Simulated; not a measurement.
Predict the output of the script below (unnamed code through its Python package).

`input.yaml`
```yaml
crystal:
  lattice:
    - [5.207324, 0.0, 0.0]
    - [0.0, 5.207324, 0.0]
    - [0.0, 0.0, 5.207324]
  atoms:
    - { symbol: Al, position: [0.0, 0.0, 0.0] }
    - { symbol: Al, position: [0.5, 0.5, 0.5] }
    - { symbol: Nb, position: [0.25, 0.0, 0.5] }
    - { symbol: Nb, position: [0.75, 0.0, 0.5] }
    - { symbol: Nb, position: [0.0, 0.5, 0.25] }
    - { symbol: Nb, position: [0.0, 0.5, 0.75] }
    - { symbol: Nb, position: [0.5, 0.75, 0.0] }
    - { symbol: Nb, position: [0.5, 0.25, 0.0] }
kpoints:
  mp_grid: { grid: [5, 5, 5] }
hamiltonian:
  xc: lda
scf:
  occupations: { method: cold, width: 0.1 }
basis:
  ecutwfc: "35 Ry"
output:
  forces: true
  stress: true
  eigenvalues: true
```

Script `run_yaml_run.py`:
```python
import json
import warnings

import dft as az
import numpy as np
import pandas as pd

warnings.simplefilter("ignore", az.DeckWarning)

done = az.Session.from_deck("input.yaml").plan(threads=1).execute()
data = done.report

print(f"free energy      {data['free_energy_ev']:.5f} eV")
print(f"per atom         {data['free_energy_ev'] / len(done.lattice.sites):.5f} eV")
print(f"SCF iterations   {data['n_iterations']}  (converged: {data['converged']})")

table = pd.DataFrame(data["forces_ev_ang"], columns=["fx", "fy", "fz"])
table.insert(0, "atom", [site["symbol"] for site in data["lattice"]["sites"]])
print(table.round(4).to_string())

fermi = data["fermi_energy_ev"]
print("levels less the Fermi level (eV) at the first k-points")
for k, levels in list(zip(data["kpoints_frac"], data["eigenvalues_ev"]))[:3]:
    print("k = ({:.3f}, {:.3f}, {:.3f})".format(*k))
    print("   ", " ".join(f"{e - fermi:.3f}" for e in levels))

print("pressure by term (GPa)")
for term, tensor in data["stress_terms_gpa"].items():
    if np.any(tensor):
        print(f"  {term:28s} {np.trace(np.array(tensor)) / 3:12.3f}")
print(f"  {'total':28s} {np.trace(np.array(data['stress_gpa'])) / 3:12.3f}")

keep = ["free_energy_ev", "energy_sigma0_ev", "fermi_energy_ev", "n_iterations", "converged", "magnetization_mub", "n_kpoints"]
with open("nb3al.json", "w") as handle:
    json.dump({key: data[key] for key in keep}, handle, indent=1)
```

```console
$ python run_yaml_run.py
free energy      -27682.51022 eV
per atom         -3460.31378 eV
SCF iterations   6  (converged: True)
  atom   fx   fy   fz
0   Al -0.0 -0.0  0.0
1   Al -0.0 -0.0 -0.0
2   Nb -0.0 -0.0  0.0
3   Nb  0.0  0.0  0.0
4   Nb -0.0  0.0  0.0
5   Nb  0.0 -0.0 -0.0
6   Nb  0.0 -0.0  0.0
7   Nb -0.0 -0.0 -0.0
levels less the Fermi level (eV) at the first k-points
k = (0.000, 0.000, 0.000)
    -54.398 -54.310 -54.310 -54.050 -54.050 -54.050 -31.482 -31.482 -31.309 -30.662 -30.662 -30.662 -30.248 -30.248 -30.248 -30.225 -30.225 -30.225 -30.119 -30.119 -30.119 -29.464 -29.464 -29.464 -7.503 -5.354 -3.229 -3.229 -3.229 -2.913 -2.913 -2.623 -2.623 -2.623 -2.293 -1.326 -1.326 -1.326 -1.235 -0.563 -0.563 -0.563 -0.026 -0.026 2.676 2.676 2.676 3.576 3.576 3.717 3.717
k = (0.000, 0.000, 0.200)
    -54.384 -54.316 -54.290 -54.077 -54.050 -54.050 -31.475 -31.421 -31.216 -30.657 -30.657 -30.614 -30.294 -30.294 -30.264 -30.236 -30.171 -30.171 -30.133 -30.133 -30.131 -29.669 -29.465 -29.465 -7.233 -5.504 -3.363 -3.175 -3.116 -3.116 -2.701 -2.501 -2.501 -2.207 -2.016 -1.735 -1.533 -1.533 -1.141 -0.582 -0.327 -0.327 0.085 0.153 2.119 2.466 2.466 3.252 3.329 3.390 3.609
k = (0.000, 0.000, 0.400)
    -54.358 -54.333 -54.231 -54.148 -54.050 -54.050 -31.456 -31.429 -30.784 -30.650 -30.650 -30.498 -30.368 -30.317 -30.317 -30.204 -30.183 -30.165 -30.165 -30.164 -30.123 -30.123 -29.465 -29.465 -6.540 -5.848 -3.926 -3.848 -2.851 -2.851 -2.522 -2.522 -1.983 -1.963 -1.460 -1.286 -1.286 -0.911 -0.844 -0.687 -0.545 -0.545 -0.045 0.006 1.320 2.341 2.341 2.471 2.916 2.999 3.088
pressure by term (GPa)
  kinetic                          1827.063
  hartree                           641.148
  ewald                           -2888.444
  local_pseudopotential             596.657
  nonlocal_pseudopotential           43.713
  augmentation                      150.433
  nlcc                             -143.041
  xc                               -236.925
  augmentation_tail                   0.000
  scf_correction                      0.001
  pulay_correction                    0.003
  total                              -9.392
```

`nb3al.json`, as written:
```json
{
 "free_energy_ev": -27682.51021784061,
 "energy_sigma0_ev": -27682.5035964973,
 "fermi_energy_ev": 15.075927092685372,
 "n_iterations": 6,
 "converged": true,
 "magnetization_mub": 0.0,
 "n_kpoints": 10
}
```

Reading the output:
- Total energies depend on the potentials; only differences at equal settings carry meaning.
- The computed bands are complete only to about 2.5 eV above the Fermi level.
- For a metal this k-point mesh is coarse: on a finer one energies can move by several to tens of meV an atom and pressures by half a GPa or more, differences at one mesh by less.
- Pressure is positive in compression.
- At these settings the cell as given stands under about -9 GPa, so it isn't at this functional's equilibrium volume.
- The structure comes from a database of computed cells and needn't be a stable or known phase.
- Levels are Kohn-Sham eigenvalues on this mesh, without spin-orbit coupling.
- Finished in 3 s on 1 thread of Intel(R) Xeon(R) 6975P-C (Granite Rapids), on a shared host, peak memory 0.51 GiB.

(Lines on the test bed's own set-up are left out of the output.)
